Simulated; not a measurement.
## A film clamped to a substrate in AlGaN2

Computed with an electronic-structure code, DFT LDA, scalar-relativistic, plane waves, PAW. The runs took a 420 eV cutoff, a Γ-centred 12×12×6 mesh and Gaussian smearing (0.05 eV). No spin polarisation. Energies are free energies at this smearing, counted from the undisturbed cell; pressure is positive in compression.

The starting cell (relaxed at this level; it needn't be the usual structure):

```xyz
4
Lattice="3.1194 0.0000 0.0000 -1.5597 2.7015 0.0000 0.0000 0.0000 5.0521" Properties=species:S:1:pos:R:3 pbc="T T T"
Al    3.1194    0.0000    5.0496
Ga    1.5597    0.9005    2.5119
N     1.5597    0.9005    0.5701
N     3.1194    0.0000    3.1668
```

The cell (4 atoms, V0 = 42.57 Å³) is strained by p along both x and y and by q along z, fractional coordinates fixed. τp = (1/V0) ∂E/∂p = (σxx + σyy)(1 + p)(1 + q) and τq = (1/V0) ∂E/∂q = σzz(1 + p)², with tension positive.

```
     p q  ΔE (meV/atom)  τp (GPa)  τq (GPa)
 0.000   0.000           0.00      0.05     -0.04
-0.025   0.000          25.06    -31.36     -3.56
 0.025   0.000          21.75     25.19      3.10
 0.000  -0.025          10.70     -3.46    -13.30
 0.000   0.025           9.17      3.19     10.73
```

**Question.** Get the second derivatives of the energy density.

**Answer.** Central differences give A = ∂τp/∂p = 1131 GPa (C11 + C22 + 2 C12), C = ∂τq/∂q = 481 GPa (C33) and the cross term B = ∂τq/∂p = 133 GPa (C13 + C23); ∂τp/∂q = 133 GPa must equal B, and any difference shows higher-order terms. The ions are clamped.

**Question.** A film of this crystal grows with z along the normal on a substrate that imposes p. How does its thickness respond, and what does the misfit cost?

**Answer.** Count p and q from the stress-free cell. A free surface needs τq = 0, so q = −(B/C) p = -0.28 p. The energy density left is (A − B²/C) p²/2 = M p², with the biaxial modulus M = 547 GPa; a misfit of 1 % costs 3.63 meV/atom, against 3.76 meV/atom if the thickness were held.

At p = -0.050 the energies along q are 181.7 (q = -0.050), 132.1 (q = -0.025), 108.3 (q = 0.000), 105.5 (q = 0.025), 120.0 (q = 0.050) meV/atom.

**Question.** Does the linear rule hold at this misfit?

**Answer.** A parabola through the lowest point and its neighbours has its minimum at q = 0.016, 104.5 meV/atom. With the stress left in the starting cell, τp0 and τq0, linear elasticity gives q = −(τq0 + Bp)/C = 0.014 and E = V0(τp0 p + τq0 q + Ap²/2 + Bpq + Cq²/2)/N = 90.6 meV/atom. The energies differ by more than a tenth, so the quadratic law fails here: the gap holds the anharmonic part, with some error from the wide steps. Cubic terms also shift the vertex of so wide a parabola.

Forces appear on the atoms along this scan, and letting them relax would lower the energy and soften the response.

The film thickens under in-plane compression, but the response of -0.28 p is weak for a wurtzite nitride. The likely cause is the fixed fractional coordinates: the strain has to stretch or shorten the stiff, partly ionic Al–N and Ga–N bonds, whereas a real crystal also shifts its cation and nitrogen sublattices along the polar axis and bends the softer tetrahedral angles. This internal shift lowers C33 but usually raises C13, so relaxation should strengthen the Poisson response even as it lowers the biaxial modulus.

Compression costs more than equal tension along both strain directions, as expected when short-range repulsion grows steeply while bonding weakens on stretching. The same asymmetry explains why the scan at p = -0.050 bottoms out at 104.5 meV/atom, above the harmonic 90.6 meV/atom. The quadratic law therefore understates the cost of large compressive misfit, and would probably overstate that of large tensile misfit. The elastic energy alone gives no critical thickness, which also depends on the cost of dislocations.

Time and hardware: 25 of the runs behind this (LDA single point; inputs of 4 atoms) took 5.7 to 12 s of wall time each (median 8.8 s), on 2 threads of Intel Xeon at 2.5 GHz (Skylake/Cascade Lake). Launch command: `dft run input.yaml --threads 2 --pin off --max-ram 5120MiB --backend cpu --events-out ev --progress --plain --runs-dir out`. The hosts were shared, and the program was a development build.
